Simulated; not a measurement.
A calculation with the program of ScCd (ASE script, Cartesian positions):

Contents of run.py:

```python
import json

import numpy as np

import dft as az

calculation = (
    az.Crystal.from_extxyz("ScCd.xyz")
    .calculation()
    .kpoints(8, 8, 8)
    .functional("pbe")
    .pseudopotentials(kind="paw", accuracy="stringent")
    .occupations(method="gaussian", width=0.1)
    .electric_field_gradient()
    .forces()
    .stress()
    .band_table(publish=True)
)
outcome = calculation.run(threads=2, events_out="events.jsonl")

report = outcome.report
for line in open("events.jsonl"):
    event = json.loads(line)
    if event["event"] == "scf_iter":
        d = event["data"]
        print(f"SCF {d['iter']:3d}  HF = {d['harris_foulkes_ev']:.6f} eV  dr2 = {d['dr2_ev']:.2e} eV")
    elif event["event"] in ("relax_step", "md_step"):
        d = event["data"]
        print(f"{event['event']} {d['step']:3d}  E = {d['lagrangian_ev']:.6f} eV")
np.set_printoptions(precision=5, suppress=True, linewidth=110)
print("converged:", report["converged"], "after", report["n_iterations"], "iterations")
print(f"free energy {report['free_energy_ev']:.6f} eV, Fermi level {report['fermi_energy_ev']:.4f} eV")
for key in ("band_edges_ev", "magnetization_mub", "site_moments_mub", "site_moments_nc_mub", "forces_ev_ang",
                "stress_gpa"):
    if report.get(key) is not None:
        print(key, np.array(report[key]), sep="\n")
```

ScCd.xyz

```xyz
2
Lattice="3.7985436845 0.0000000000 0.0000000000 0.0000000000 3.7985436845 0.0000000000 0.0000000000 0.0000000000 3.7985436845" Properties=species:S:1:pos:R:3 pbc="T T T"
Cd     0.0000000000      0.0000000000      0.0000000000
Sc     1.8992718422      1.8992718422      1.8992718422
```

Potentials or basis: SSSP precision PAW.

Run with:

```console
$ python run.py
```

The cell isn't the ideal one: volume scaled by 1.25.

The cell comes from a database or a generator and needn't be the stable form of this composition.

Task: Write the same calculation in another form: native input, structure typed inline.

Result: As run:

File input.yaml:

```yaml
crystal:
  lattice:
    - [3.7985436845, 0.0, 0.0]
    - [0.0, 3.7985436845, 0.0]
    - [0.0, 0.0, 3.7985436845]
  atoms:
    - { symbol: Cd, position: [0.0, 0.0, 0.0] }
    - { symbol: Sc, position: [0.5, 0.5, 0.5] }
hamiltonian:
  xc: pbe
  pseudopotentials: { kind: paw, accuracy: stringent }
kpoints:
  mp_grid: { grid: [8, 8, 8] }
scf:
  occupations: { method: gaussian, width: 0.1 }
output:
  forces: true
  stress: true
  eigenvalues: true
  efg: {}
```

Potentials or basis: SSSP precision PAW.

Run with:

```sh
$ dft run input.yaml --threads 2 --pin off --max-ram 5120MiB --backend cpu --events-out ev --progress --plain --runs-dir out
```

Both were run:

|  | ASE script, Cartesian positions | native input, structure typed inline |
| --- | --- | --- |
| Pressure | -8.7 GPa | -8.7 GPa |
| Band gap on the k mesh | none (metal or under the smearing width) | none (metal or under the smearing width) |

Keys that steer only the numerical path or the files written may differ.

Of two timed runs behind this (inputs of 2 atoms), the shorter took 5.5 s of wall time and the longer 6 s, on 2 threads of Arm Neoverse V1. The hosts were shared with other jobs. The program was a development build.
